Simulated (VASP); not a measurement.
# SiS2 (P2_1/c) in VASP: a series of runs

One crystal, SiS2, is run at these levels: PBE; tasks: electric field gradients.

Program: VASP 6.6.1. These are calculated values, not measurements. Logs are shortened: lines on timing, memory, paths and dates and some standing lists are left out, and cuts for length are marked.

### 1 The structure

It takes space group P2_1/c (No. 14, monoclinic). The conventional cell has a = 6.424 Å, b = 7.947 Å, c = 5.880 Å, α = 90.00°, β = 104.07°, γ = 90.00°. Si (site symmetry 1) is surrounded by 4 S at 2.13 to 2.14 Å. Around S (site symmetry 1) lie 2 Si at 2.13 to 2.14 Å. S (site symmetry 1) has 2 Si at 2.13 to 2.14 Å as nearest neighbours.

The cell comes from a database or a generator and needn't be the stable form of this composition.

### 2 Electric field gradients, PBE

Input file INCAR:

```
PREC = Accurate ; ENCUT = 520
EDIFF = 1E-8 ; ISMEAR = -1
SIGMA = 0.02 ; LREAL = False
LASPH = True ; NELM = 80
ALGO = Fast ; ISIF = 2
LWAVE = False ; LCHARG = False
GGA = PE ; LEFG = True
NBANDS = 44
```

Input file KPOINTS:

```
regular mesh
0
Gamma
  5 4 5
```

Input file POSCAR:

```
SiS2
1.0
    6.4239786121      0.0000000000      0.0000000000
    0.0000000000      7.9468562100      0.0000000000
   -1.4298059042      0.0000000000      5.7030704257
Si S
4 8
Direct
    0.1165934100      0.3645309400      0.6125687800
    0.8834065900      0.8645309400      0.8874312200
    0.8834065900      0.6354690600      0.3874312200
    0.1165934100      0.1354690600      0.1125687800
    0.2213822600      0.6032223500      0.5143794100
    0.7786177400      0.1032223500      0.9856205900
    0.7786177400      0.3967776500      0.4856205900
    0.2213822600      0.8967776500      0.0143794100
    0.2422652300      0.1464350100      0.4841640800
    0.7577347700      0.6464350100      0.0158359200
    0.7577347700      0.8535649900      0.5158359200
    0.2422652300      0.3535649900      0.9841640800
```

Potentials or basis: VASP PAW PBE potentials, release 64 (Si, S).

On the command line:

```bash
> cat potpaw_PBE.64/Si/POTCAR potpaw_PBE.64/S/POTCAR > POTCAR
> mpirun -np 1 vasp_std > vasp.out
```

OUTCAR:

```text
PREC = Accurate
   ENCUT = 520
   EDIFF = 1E-8
   ISMEAR = -1
   LREAL = False
   LASPH = True
   NELM = 80
   ISIF = 2
   GGA = PE

 ion  position               nearest neighbor table
   1  0.117  0.365  0.613-   9 2.13   7 2.13   5 2.14  12 2.14   3 2.77
   2  0.883  0.865  0.887-  10 2.13   8 2.13   6 2.14  11 2.14   4 2.77
   3  0.883  0.635  0.387-  11 2.13   5 2.13   7 2.14  10 2.14   1 2.77
   4  0.117  0.135  0.113-  12 2.13   6 2.13   8 2.14   9 2.14   2 2.77
   5  0.221  0.603  0.514-   3 2.13   1 2.14
   6  0.779  0.103  0.986-   4 2.13   2 2.14
   7  0.779  0.397  0.486-   1 2.13   3 2.14
   8  0.221  0.897  0.014-   2 2.13   4 2.14
   9  0.242  0.146  0.484-   1 2.13   4 2.14
  10  0.758  0.646  0.016-   2 2.13   3 2.14
  11  0.758  0.854  0.516-   3 2.13   2 2.14
  12  0.242  0.354  0.984-   4 2.13   1 2.14

  LATTYP: Found a simple monoclinic cell.
 ALAT       =     5.8795711752
 B/A-ratio  =     1.3516047299
 C/A-ratio  =     1.0925930515
 COS(beta)  =    -0.2431820045

  Lattice vectors:

 A1 = (  -1.4298059042,   0.0000000000,   5.7030704257)
 A2 = (   0.0000000000,  -7.9468562100,   0.0000000000)
 A3 = (   6.4239786121,   0.0000000000,   0.0000000000)

Analysis of symmetry for initial positions (statically):
=====================================================================
 Subroutine PRICEL returns:
 Original cell was already a primitive cell.

 Routine SETGRP: Setting up the symmetry group for a
 simple monoclinic supercell.

 Subroutine GETGRP returns: Found  4 space group operations
 (whereof  2 operations were pure point group operations)
 out of a pool of  4 trial point group operations.

The static configuration has the point symmetry S_2 .
 The point group associated with its full space group is C_2h.

Analysis of symmetry for dynamics (positions and initial velocities):
=====================================================================
 Subroutine PRICEL returns:
 Original cell was already a primitive cell.

 Routine SETGRP: Setting up the symmetry group for a
 simple monoclinic supercell.

 Subroutine GETGRP returns: Found  4 space group operations
 (whereof  2 operations were pure point group operations)
 out of a pool of  4 trial point group operations.

[... 1319 lines left out ...]
  energy-cutoff  :      520.00
  volume of cell :      291.14
      direct lattice vectors                 reciprocal lattice vectors
     6.423978612  0.000000000  0.000000000     0.155666770  0.000000000  0.039026919
     0.000000000  7.946856210  0.000000000     0.000000000  0.125835925  0.000000000
    -1.429805904  0.000000000  5.703070426     0.000000000  0.000000000  0.175344144

 POSITION                                       TOTAL-FORCE (eV/Angst)
 -----------------------------------------------------------------------------------
     -0.12686      2.89687      3.49352        -0.018184     -0.006959     -0.023376
      4.40613      6.87030      5.06108         0.018184     -0.006959      0.023376
      5.12103      5.04998      2.20955         0.018184      0.006959      0.023376
      0.58804      1.07655      0.64199        -0.018184      0.006959     -0.023376
      0.68669      4.79372      2.93354         0.247562      0.140537      0.024538
      3.59258      0.82029      5.62106        -0.247562      0.140537     -0.024538
      4.30748      3.15313      2.76953        -0.247562     -0.140537     -0.024538
      1.40160      7.12656      0.08201         0.247562     -0.140537      0.024538
      0.86405      1.16370      2.76122         0.125299     -0.157479      0.110638
      4.84503      5.13713      0.09031        -0.125299     -0.157479     -0.110638
      4.13013      6.78316      2.94185        -0.125299      0.157479     -0.110638
      0.14914      2.80973      5.61276         0.125299      0.157479      0.110638
 -----------------------------------------------------------------------------------
    total drift:                               -0.000000     -0.000000      0.000000

  FREE ENERGIE OF THE ION-ELECTRON SYSTEM (eV)
  ---------------------------------------------------
  free  energy   TOTEN  =       -62.5649552365 eV

  energy  without entropy=      -62.5649552365  energy(sigma->0) =      -62.56495524

 Electric field gradients (V/A^2)
---------------------------------------------------------------------
 ion       V_xx      V_yy      V_zz      V_xy      V_xz      V_yz
---------------------------------------------------------------------
   1       1.334    -3.310     1.977     4.239    -4.662    -0.704
   2       1.334    -3.310     1.977    -4.239    -4.662     0.704
   3       1.334    -3.310     1.977     4.239    -4.662    -0.704
   4       1.334    -3.310     1.977    -4.239    -4.662     0.704
   5      24.633    51.886   -76.519   -13.357    53.504   -77.140
   6      24.633    51.886   -76.519    13.357    53.504    77.140
   7      24.633    51.886   -76.519   -13.357    53.504   -77.140
   8      24.633    51.886   -76.519    13.357    53.504    77.140
   9     -82.832    -0.809    83.641   -77.622    -0.966    53.061
  10     -82.832    -0.809    83.641    77.622    -0.966   -53.061
  11     -82.832    -0.809    83.641   -77.622    -0.966    53.061
  12     -82.832    -0.809    83.641    77.622    -0.966   -53.061
---------------------------------------------------------------------

 Electric field gradients after diagonalization (V/A^2)
 (convention: |V_zz| > |V_xx| > |V_yy|)
----------------------------------------------------------------------
 ion       V_xx      V_yy      V_zz     asymmetry (V_yy - V_xx)/ V_zz
----------------------------------------------------------------------
   1      -6.311    -1.163     7.474       0.689
   2      -6.311    -1.163     7.474       0.689
   3      -6.311    -1.163     7.474       0.689
   4      -6.311    -1.163     7.474       0.689
   5     104.902    20.456  -125.358       0.674
   6     104.902    20.456  -125.358       0.674
   7     104.902    20.456  -125.358       0.674
   8     104.902    20.456  -125.358       0.674
   9     116.456    16.598  -133.054       0.751
  10     116.456    16.598  -133.054       0.751
  11     116.456    16.598  -133.054       0.751
  12     116.456    16.598  -133.054       0.751
----------------------------------------------------------------------

           NMR quadrupolar parameters

 Cq : quadrupolar parameter    Cq=e*Q*V_zz/h
 eta: asymmetry parameters     (V_yy - V_xx)/ V_zz
 Q  : nuclear electric quadrupole moment in mb (millibarn)
----------------------------------------------------------------------
 ion       Cq(MHz)       eta       Q (mb)
----------------------------------------------------------------------
   1       0.018       0.689       1.000
   2       0.018       0.689       1.000
   3       0.018       0.689       1.000
   4       0.018       0.689       1.000
   5      -0.303       0.674       1.000
   6      -0.303       0.674       1.000
   7      -0.303       0.674       1.000
   8      -0.303       0.674       1.000
   9      -0.322       0.751       1.000
  10      -0.322       0.751       1.000
  11      -0.322       0.751       1.000
  12      -0.322       0.751       1.000
----------------------------------------------------------------------
```

Wall time 8.1 min (1 thread of Intel Xeon Platinum 8488C (Sapphire Rapids), shared host); peak memory 0.57 GiB.

Results:

- Free energy: -62.5650 eV
- Pressure: 1.8 GPa
- Largest force: 0.286 eV/Å
- Band gap on the k mesh: 3.28 eV, indirect (least direct gap 3.46 eV)

Forces on the atoms (eV/Å):
```
Si  -0.018 -0.007 -0.023
Si   0.018 -0.007  0.023
Si   0.018  0.007  0.023
Si  -0.018  0.007 -0.023
S    0.248  0.141  0.025
S   -0.248  0.141 -0.025
S   -0.248 -0.141 -0.025
S    0.248 -0.141  0.025
S    0.125 -0.157  0.111
S   -0.125 -0.157 -0.111
S   -0.125  0.157 -0.111
S    0.125  0.157  0.111
```

Electric field gradients, principal values (V/Å²):
| atom | Vxx | Vyy | Vzz |
| --- | --- | --- | --- |
| 1 Si | -1.163 | -6.311 | 7.474 |
| 2 Si | -1.163 | -6.311 | 7.474 |
| 3 Si | -1.163 | -6.311 | 7.474 |
| 4 Si | -1.163 | -6.311 | 7.474 |
| 5 S | 20.456 | 104.902 | -125.358 |
| 6 S | 20.456 | 104.902 | -125.358 |
| 7 S | 20.456 | 104.902 | -125.358 |
| 8 S | 20.456 | 104.902 | -125.358 |
| 9 S | 16.598 | 116.456 | -133.054 |
| 10 S | 16.598 | 116.456 | -133.054 |
| 11 S | 16.598 | 116.456 | -133.054 |
| 12 S | 16.598 | 116.456 | -133.054 |

Caveat: an odd mesh through Γ misses points on the zone boundary, where band edges often lie; this functional lacks dispersion, which binds the layers, so the pressure and a relaxed spacing across them are unreliable.

### 3 Electric field gradients, PBE

Input file INCAR:

```
PREC = Accurate
ENCUT = 520
EDIFF = 1E-8
ISMEAR = -1
SIGMA = 0.02
LREAL = F
LASPH = T
NELM = 100
ALGO = Fast
ISIF = 2
LWAVE = F
LCHARG = F
GGA = PE
LEFG = T
NBANDS = 44
```

Input file KPOINTS:

```
Automatic mesh
0
Gamma
  5 4 5
```

POSCAR is that of step 2.

Potentials or basis: VASP PAW PBE potentials, release 64 (Si, S).

On the command line:

```bash
> cat potpaw_PBE.64/Si/POTCAR potpaw_PBE.64/S/POTCAR > POTCAR
> mpirun -np 1 vasp_std > vasp.out
```

OUTCAR:

```text
PREC = Accurate
   ENCUT = 520
   EDIFF = 1E-8
   ISMEAR = -1
   LREAL = F
   LASPH = T
   NELM = 100
   ISIF = 2
   GGA = PE

 ion  position               nearest neighbor table
   1  0.117  0.365  0.613-   9 2.13   7 2.13   5 2.14  12 2.14   3 2.77
   2  0.883  0.865  0.887-  10 2.13   8 2.13   6 2.14  11 2.14   4 2.77
   3  0.883  0.635  0.387-  11 2.13   5 2.13   7 2.14  10 2.14   1 2.77
   4  0.117  0.135  0.113-  12 2.13   6 2.13   8 2.14   9 2.14   2 2.77
   5  0.221  0.603  0.514-   3 2.13   1 2.14
   6  0.779  0.103  0.986-   4 2.13   2 2.14
   7  0.779  0.397  0.486-   1 2.13   3 2.14
   8  0.221  0.897  0.014-   2 2.13   4 2.14
   9  0.242  0.146  0.484-   1 2.13   4 2.14
  10  0.758  0.646  0.016-   2 2.13   3 2.14
  11  0.758  0.854  0.516-   3 2.13   2 2.14
  12  0.242  0.354  0.984-   4 2.13   1 2.14

  LATTYP: Found a simple monoclinic cell.
 ALAT       =     5.8795711752
 B/A-ratio  =     1.3516047299
 C/A-ratio  =     1.0925930515
 COS(beta)  =    -0.2431820045

  Lattice vectors:

 A1 = (  -1.4298059042,   0.0000000000,   5.7030704257)
 A2 = (   0.0000000000,  -7.9468562100,   0.0000000000)
 A3 = (   6.4239786121,   0.0000000000,   0.0000000000)

Analysis of symmetry for initial positions (statically):
=====================================================================
 Subroutine PRICEL returns:
 Original cell was already a primitive cell.

 Routine SETGRP: Setting up the symmetry group for a
 simple monoclinic supercell.

 Subroutine GETGRP returns: Found  4 space group operations
 (whereof  2 operations were pure point group operations)
 out of a pool of  4 trial point group operations.

The static configuration has the point symmetry S_2 .
 The point group associated with its full space group is C_2h.

Analysis of symmetry for dynamics (positions and initial velocities):
[... 1344 lines left out ...]
      3.59258      0.82029      5.62106        -0.247562      0.140537     -0.024538
      4.30748      3.15313      2.76953        -0.247562     -0.140537     -0.024538
      1.40160      7.12656      0.08201         0.247562     -0.140537      0.024538
      0.86405      1.16370      2.76122         0.125299     -0.157479      0.110638
      4.84503      5.13713      0.09031        -0.125299     -0.157479     -0.110638
      4.13013      6.78316      2.94185        -0.125299      0.157479     -0.110638
      0.14914      2.80973      5.61276         0.125299      0.157479      0.110638
 -----------------------------------------------------------------------------------
    total drift:                               -0.000000     -0.000000      0.000000

  FREE ENERGIE OF THE ION-ELECTRON SYSTEM (eV)
  ---------------------------------------------------
  free  energy   TOTEN  =       -62.5649552365 eV

  energy  without entropy=      -62.5649552365  energy(sigma->0) =      -62.56495524

 Electric field gradients (V/A^2)
---------------------------------------------------------------------
 ion       V_xx      V_yy      V_zz      V_xy      V_xz      V_yz
---------------------------------------------------------------------
   1       1.334    -3.310     1.977     4.239    -4.662    -0.704
   2       1.334    -3.310     1.977    -4.239    -4.662     0.704
   3       1.334    -3.310     1.977     4.239    -4.662    -0.704
   4       1.334    -3.310     1.977    -4.239    -4.662     0.704
   5      24.633    51.886   -76.519   -13.357    53.504   -77.140
   6      24.633    51.886   -76.519    13.357    53.504    77.140
   7      24.633    51.886   -76.519   -13.357    53.504   -77.140
   8      24.633    51.886   -76.519    13.357    53.504    77.140
   9     -82.832    -0.809    83.641   -77.622    -0.966    53.061
  10     -82.832    -0.809    83.641    77.622    -0.966   -53.061
  11     -82.832    -0.809    83.641   -77.622    -0.966    53.061
  12     -82.832    -0.809    83.641    77.622    -0.966   -53.061
---------------------------------------------------------------------

 Electric field gradients after diagonalization (V/A^2)
 (convention: |V_zz| > |V_xx| > |V_yy|)
----------------------------------------------------------------------
 ion       V_xx      V_yy      V_zz     asymmetry (V_yy - V_xx)/ V_zz
----------------------------------------------------------------------
   1      -6.311    -1.163     7.474       0.689
   2      -6.311    -1.163     7.474       0.689
   3      -6.311    -1.163     7.474       0.689
   4      -6.311    -1.163     7.474       0.689
   5     104.902    20.456  -125.358       0.674
   6     104.902    20.456  -125.358       0.674
   7     104.902    20.456  -125.358       0.674
   8     104.902    20.456  -125.358       0.674
   9     116.456    16.598  -133.054       0.751
  10     116.456    16.598  -133.054       0.751
  11     116.456    16.598  -133.054       0.751
  12     116.456    16.598  -133.054       0.751
----------------------------------------------------------------------

           NMR quadrupolar parameters

 Cq : quadrupolar parameter    Cq=e*Q*V_zz/h
 eta: asymmetry parameters     (V_yy - V_xx)/ V_zz
 Q  : nuclear electric quadrupole moment in mb (millibarn)
----------------------------------------------------------------------
 ion       Cq(MHz)       eta       Q (mb)
----------------------------------------------------------------------
   1       0.018       0.689       1.000
   2       0.018       0.689       1.000
   3       0.018       0.689       1.000
   4       0.018       0.689       1.000
   5      -0.303       0.674       1.000
   6      -0.303       0.674       1.000
   7      -0.303       0.674       1.000
   8      -0.303       0.674       1.000
   9      -0.322       0.751       1.000
  10      -0.322       0.751       1.000
  11      -0.322       0.751       1.000
  12      -0.322       0.751       1.000
----------------------------------------------------------------------
```

stdout:

```text
POSCAR found type information on POSCAR SiS
 POSCAR found :  2 types and      12 ions
 scaLAPACK will be used
 LDA part: xc-table for (Slater+PW92), standard interpolation
 POSCAR, INCAR and KPOINTS ok, starting setup
 FFT: planning ... GRIDC
 FFT: planning ... GRID_SOFT
 FFT: planning ... GRID
 WAVECAR not read
 entering main loop
WARNING in EDDRMM: call to ZHEGV failed, returncode =   8  4     36
ion   1
     0.0000353    -0.7198465    -0.0758457    -0.2046091     0.7281695    -0.4480451
     0.0000487    -0.7198465    -0.0758457    -0.2046091     0.7281695    -0.4480451
     0.0000670    -0.7198465    -0.0758457    -0.2046091     0.7281695    -0.4480451
     0.0000923    -0.7198465    -0.0758457    -0.2046091     0.7281695    -0.4480451

     0.0000353    -3.9760803     0.4675757    -1.7266358     4.6073866    -2.2538774
     0.0000487    -3.9760766     0.4675751    -1.7266340     4.6073823    -2.2538754
     0.0000670    -3.9760706     0.4675740    -1.7266311     4.6073750    -2.2538720
     0.0000923    -3.9760606     0.4675723    -1.7266264     4.6073630    -2.2538665
[... 106 lines left out ...]
     0.0000369    70.9093761   -48.9703892   -66.4272638     1.1501399    37.4406610
     0.0000508    70.9092509   -48.9703023   -66.4271465     1.1501377    37.4405948
     0.0000700    70.9090428   -48.9701580   -66.4269515     1.1501339    37.4404848
     0.0000964    70.9086998   -48.9699200   -66.4266301     1.1501276    37.4403034

ion  1
```

Run time: 9.7 min. Hardware: 1 thread of Intel Xeon Platinum 8375C at 2.90GHz (Ice Lake), shared host; peak memory 0.58 GiB.

What came out:

```yaml
Free_energy: -62.5650 eV
Pressure: 1.8 GPa
Largest_force: 0.286 eV/Å
Band_gap_on_the_k_mesh: 3.28 eV, indirect (least direct gap 3.46 eV)
```

Forces on the atoms (eV/Å):
```
Si  -0.018 -0.007 -0.023
Si   0.018 -0.007  0.023
Si   0.018  0.007  0.023
Si  -0.018  0.007 -0.023
S    0.248  0.141  0.025
S   -0.248  0.141 -0.025
S   -0.248 -0.141 -0.025
S    0.248 -0.141  0.025
S    0.125 -0.157  0.111
S   -0.125 -0.157 -0.111
S   -0.125  0.157 -0.111
S    0.125  0.157  0.111
```

Electric field gradients, principal values (V/Å²):
```
atom     Vxx      Vyy       Vzz
1 Si  -1.163   -6.311     7.474
2 Si  -1.163   -6.311     7.474
3 Si  -1.163   -6.311     7.474
4 Si  -1.163   -6.311     7.474
 5 S  20.456  104.902  -125.358
 6 S  20.456  104.902  -125.358
 7 S  20.456  104.902  -125.358
 8 S  20.456  104.902  -125.358
 9 S  16.598  116.456  -133.054
10 S  16.598  116.456  -133.054
11 S  16.598  116.456  -133.054
12 S  16.598  116.456  -133.054
```

Caveat: an odd mesh through Γ misses points on the zone boundary, where band edges often lie; this functional lacks dispersion, which binds the layers, so the pressure and a relaxed spacing across them are unreliable.
